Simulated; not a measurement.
Take a crystal in which Li has been replaced by Na on all its sites, with the cell rescaled by a rough guess (in some cases also distorted within its space group) and nothing relaxed:

```xyz
4
Lattice="0.0000 3.7976 3.7976 3.7976 0.0000 3.7976 3.7976 3.7976 0.0000" Properties=species:S:1:pos:R:3 pbc="T T T"
Na    0.0000    0.0000    0.0000
Na    1.8988    1.8988    1.8988
In    3.7976    3.7976    3.7976
In    5.6963    5.6963    5.6963
```

The calculation used DFT PBE, scalar-relativistic, plane waves, PAW.

Settings: cutoff 420 eV, Γ-centred mesh 10×10×10 on the computed 4-atom cell, Gaussian smearing of 0.10 eV; no spin polarisation.

What pressure does the cell carry?

The pressure is -1.0 GPa (positive in compression), so the cell would contract.

Is it a metal on this mesh?

Yes, a band crosses the Fermi level.

What is its energy against the elements in their standard states?

-0.152 eV/atom at this unrelaxed geometry, with the elements in the same functional.

Time and hardware: 3 timed runs behind this took 2.2 to 31 s of wall time each, on one thread (processor not recorded). Of these: PBE single point, 8.4 s. The program was a development build.
